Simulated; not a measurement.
A run of the program is set up as follows.

The input input.yaml:

```yaml
crystal:
  lattice:
    - [4.1681106533, 0.0, 0.0]
    - [-2.0840553266, 3.6096897115, 0.0]
    - [0.0, 0.0, 6.83999007]
  atoms:
    - { symbol: In, position: [0.3333333333, 0.6666666667, 0.00019625] }
    - { symbol: In, position: [0.6666666667, 0.3333333333, 0.50019625] }
    - { symbol: P, position: [0.3333333333, 0.6666666667, 0.37480475] }
    - { symbol: P, position: [0.6666666667, 0.3333333333, 0.87480475] }
hamiltonian:
  xc: lda
  pseudopotentials: { kind: paw_fr }
magnetization:
  noncollinear: true
  spin_orbit: true
kpoints:
  mp_grid: { grid: [7, 7, 4] }
  band_path:
    path:
      - [[0.0, 0.0, 0.0], [0.5, 0.0, 0.0], [0.3333333333, 0.3333333333, 0.0], [0.0, 0.0, 0.0], [0.0, 0.0, 0.5], [0.5, 0.0, 0.5], [0.3333333333, 0.3333333333, 0.5], [0.0, 0.0, 0.5]]
      - [[0.5, 0.0, 0.5], [0.5, 0.0, 0.0]]
      - [[0.3333333333, 0.3333333333, 0.0], [0.3333333333, 0.3333333333, 0.5]]
    npoints: 14
scf:
  occupations: { method: fermi_dirac, width: 0.05 }
  n_extra_bands: 10
output:
  forces: true
  stress: true
  eigenvalues: true
  fatbands: true
  write_density: true
  write_potential: true
  elf: true
  volumetric_format: npy
```

Potentials or basis: built-in PAW.

Launch:

```bash
$ dft run input.yaml --threads 2 --pin off --max-ram 5120MiB --backend cpu --events-out ev --progress --plain --runs-dir out
```

**Question.** Predict the largest force.

**Answer.** 0.005 eV/Å.

**Question.** What does it give for the band gap on the k mesh?

**Answer.** 0.39 eV, direct.

**Question.** Estimate the band gap along the path.

**Answer.** 0.39 eV, direct.

**Question.** Estimate the pressure.

**Answer.** -2.7 GPa.

Forces in eV/Å, atoms in the order of the input:
```
In   0.000  0.000 -0.005
In   0.000  0.000 -0.005
P    0.000  0.000  0.005
P    0.000  0.000  0.005
```

Caveat: the PAW data sets come from PBE, with cores solved anew for the run's functional, which leaves a small shift of forces and pressure.

Time and hardware: the LDA band structure with spin-orbit coupling behind this (4 atoms in its input) took 84 s on 2 threads of Arm Neoverse V2, with a peak memory of 0.88 GiB. The host was shared, so the time is rough. The program was a development build.
